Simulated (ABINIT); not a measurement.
Crystal: YSn3.

```
CELL_PARAMETERS angstrom
4.70033 0.00000 0.00000
0.00000 4.70033 0.00000
0.00000 0.00000 4.70033
ATOMIC_POSITIONS crystal
Sn 0.00000 0.50000 0.50000
Sn 0.50000 0.00000 0.50000
Sn 0.50000 0.50000 0.00000
Y 0.00000 0.00000 0.00000
```

The cell is a database's computed one.

- Program: ABINIT 10.8.3 (patched build)
- Task: relaxation of cell and atoms
- Functional: LDA
- Potentials or basis: JTH PAW LDA v2.0
- Cutoff: 599 eV
- k mesh: 4 × 4 × 4
- Occupations: fermi-dirac, width 0.05 eV
- Spin: no spin polarisation

At the start: pressure -3.8 GPa; volume 25.96 Å³/atom.

Where does the relaxation end?

Over 4 steps the energy falls by 21.4 meV/atom and the volume is 24.22 Å³/atom (-6.7 %); space group Pm-3m (No. 221, to 0.05 Å).

Step by step:
| step | energy change (eV) | largest force (eV/Å) | pressure (GPa) | volume (Å³) |
| --- | --- | --- | --- | --- |
| 1 | 0.0000 | 0.0000 | -3.76 | 103.84 |
| 2 | -0.0258 | 0.0000 | -3.18 | 102.66 |
| 3 | -0.0856 | 0.0000 | 0.09 | 96.71 |
| 4 | -0.0857 | 0.0000 | -0.01 | 96.86 |

Final structure:
```
CELL_PARAMETERS angstrom
4.59250 0.00000 0.00000
0.00000 4.59250 0.00000
0.00000 0.00000 4.59250
ATOMIC_POSITIONS crystal
Sn 0.00000 0.50000 0.50000
Sn 0.50000 0.00000 0.50000
Sn 0.50000 0.50000 0.00000
Y 0.00000 0.00000 0.00000
```

Cost: the LDA cell relaxation behind this (4 atoms in its input) took 94 s of wall time on one thread of AMD EPYC 9R45 (Zen 5). Launch command: `abinit run.abi > log 2>&1`. The host was shared with other jobs.
